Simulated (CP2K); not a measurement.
# InRh under changes of volume

One of the cells (16.323 Å³/atom); the others are scaled copies at fixed shape and fractional positions:

```
CELL_PARAMETERS angstrom
3.19600 0.00000 0.00000
0.00000 3.19600 0.00000
0.00000 0.00000 3.19600
ATOMIC_POSITIONS crystal
In 0.50000 0.50000 0.50000
Rh 0.00000 0.00000 0.00000
```

| Item | Value |
| --- | --- |
| Program | CP2K 2026.2 |
| Functional | LDA |
| Potentials or basis | GTH_POTENTIALS In GTH-PADE-q13, Rh GTH-PADE-q17; TZVP-MOLOPT-PBE-GTH basis |
| Density cutoff | 6123 eV |
| k mesh | 8 × 8 × 8 |
| Occupations | fermi-dirac, width 0.1 eV |
| Spin | no spin polarisation |

| volume (Å³/atom) | energy over the lowest point (meV/atom) | pressure (GPa) |
| --- | --- | --- |
| 15.343 | 3.76 | 4.0 |
| 15.670 | 0.00 | -0.1 |
| 15.996 | 4.17 | -3.8 |
| 16.323 | 15.33 | -7.0 |
| 16.649 | ? | ? |
| 16.976 | 55.47 | -12.4 |
| 17.302 | 83.00 | -14.6 |

What does the run at 16.649 Å³/atom give?

Energy over the lowest point 32.67 meV/atom; pressure -9.8 GPa.

Worked out: A Birch-Murnaghan fit of order 3 (a polynomial in V^(-2/3)) to the other rows has its minimum at 15.65 Å³/atom with B0 = V·E''(V) = 187 GPa and B' = 5.0. It gives 32.65 meV/atom at 16.649 Å³/atom, against the run's 32.67, and -dE/dV = -9.9 GPa, against -9.8.

Energies are extrapolated to zero smearing.

Caveats: the basis of atomic orbitals isn't converged, which shifts pressures, moduli and gaps.

Run times: 7 timed runs behind this (LDA single point; inputs of 2 atoms) took 1.9 to 3.8 min of wall time each (median 2.6 min), on one thread of Intel Xeon Platinum 8488C (Sapphire Rapids). Launch command: `OMP_NUM_THREADS=1 cp2k.psmp -i inrh_eos.inp -o inrh_eos.out`. The hosts were shared, so the times are rough.
